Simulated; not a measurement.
Set up this calculation, as the native input.

```
Task                : single point
Functional          : PBE
Potentials or basis : built-in PAW
Cutoff              : 350 eV
Density cutoff      : 1400 eV
k mesh              : 7 × 7 × 7
Occupations         : fermi-dirac, width 0.05 eV
Spin                : no spin polarisation
```

Ga2O3:

```xyz
10
Lattice="2.4912 1.4383 4.4777 -2.4912 1.4383 4.4777 0.0000 -2.8766 4.4777" Properties=species:S:1:pos:R:3 pbc="T T T"
Ga   -0.1133   -0.2406    5.0799
Ga   -0.1917    0.0868    2.0298
Ga   -0.0264    0.1613    8.6532
Ga   -0.1216   -0.0812   11.3591
O    -0.9106    1.4238    7.9220
O    -0.6266   -1.3817    7.7772
O     1.9229    0.0227    7.7991
O     1.2094   -1.4858    5.6112
O     0.8079    1.6047    5.3905
O    -1.9499   -0.1102    5.5432
```

One way to write it, as run:

input.yaml

```yaml
crystal:
  lattice:
    - [2.49124966, 1.43832366, 4.47767]
    - [-2.49124966, 1.43832366, 4.47767]
    - [0.0, -2.87664732, 4.47767]
  atoms:
    - { symbol: Ga, position: [0.32753833, 0.3730255, 0.43392609] }
    - { symbol: Ga, position: [0.122685, 0.19965061, 0.13098698] }
    - { symbol: Ga, position: [0.65757116, 0.66816134, 0.60678283] }
    - { symbol: Ga, position: [0.81179868, 0.86060503, 0.86442087] }
    - { symbol: O, position: [0.57196758, 0.9374977, 0.25976675] }
    - { symbol: O, position: [0.29310158, 0.54461469, 0.89917458] }
    - { symbol: O, position: [0.96916478, 0.19728507, 0.57531896] }
    - { symbol: O, position: [0.48827415, 0.00282758, 0.76204146] }
    - { symbol: O, position: [0.74937263, 0.42509053, 0.02938949] }
    - { symbol: O, position: [0.00852611, 0.79124195, 0.43819199] }
hamiltonian:
  xc: pbe
  pseudopotentials: { kind: paw }
kpoints:
  mp_grid: { grid: [7, 7, 7] }
scf:
  occupations: { method: fermi_dirac, width: 0.05 }
basis:
  ecutwfc: "350 eV"
output:
  forces: true
  stress: true
  eigenvalues: true
```

Potentials or basis: built-in PAW.

Command:

```bash
$ dft run input.yaml --threads 4 --pin off --max-ram 11264MiB --backend cpu --events-out ev --progress --plain --runs-dir out
```

It gave:

* Pressure: 20.9 GPa
* Largest force: 6.763 eV/Å
* Band gap on the k mesh: 1.80 eV, direct

Caveat: odd divisions of the mesh miss points on the zone boundary, where band edges often lie, so the gap on the mesh can be too wide; so large a pressure means that the cell lies far from this level's equilibrium, or that cutoff or potentials fall short; the pressure holds a Pulay correction of +8.0 GPa for the finite cutoff; forces of over 1 eV/Å show positions far from the minimum, so gaps and moduli don't describe the material at rest; the cutoff lies under the one recommended for these potentials.

Wall time 16 s on 4 threads of Arm Neoverse V2 (shared host), peak memory 0.75 GiB.
